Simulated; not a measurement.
TePd, 4 atoms in the cell. The typed cell holds 4 atoms: a = 4.152 Å, b = 4.152 Å, c = 5.672 Å, α = 90.00°, β = 90.00°, γ = 120.00°.  The cell isn't the ideal one: atoms moved at random, drawn with an rms of 0.05 Å.

| Item | Value |
| --- | --- |
| Program | unnamed code |
| Task | single point |
| Functional | PBE |
| Potentials or basis | all-electron LAPW, scalar-relativistic |
| Cutoff | 272 eV (chosen from the basis error) |
| Basis error allowed | 0.001 eV/atom |
| k mesh | 7 × 7 × 5 |
| Occupations | fermi-dirac, width 0.05 eV |
| Spin | no spin polarisation |

Potentials or basis: all-electron LAPW, scalar-relativistic.

Run with:

```sh
$ dft run input.yaml --threads 2 --pin off --max-ram 6144MiB --backend cpu --events-out ev --progress --plain --runs-dir out
```

Hardware: 2 threads of Intel(R) Xeon(R) 6975P-C (Granite Rapids), with other jobs on the host.

Question: How long does it take, and how much memory?

Answer: It took 73 s on 2 threads of Intel(R) Xeon(R) 6975P-C (Granite Rapids), with other jobs on the host, peak memory 1.3 GiB. Counts: scf iterations 8, plane waves 891, k points 123, bands 63.
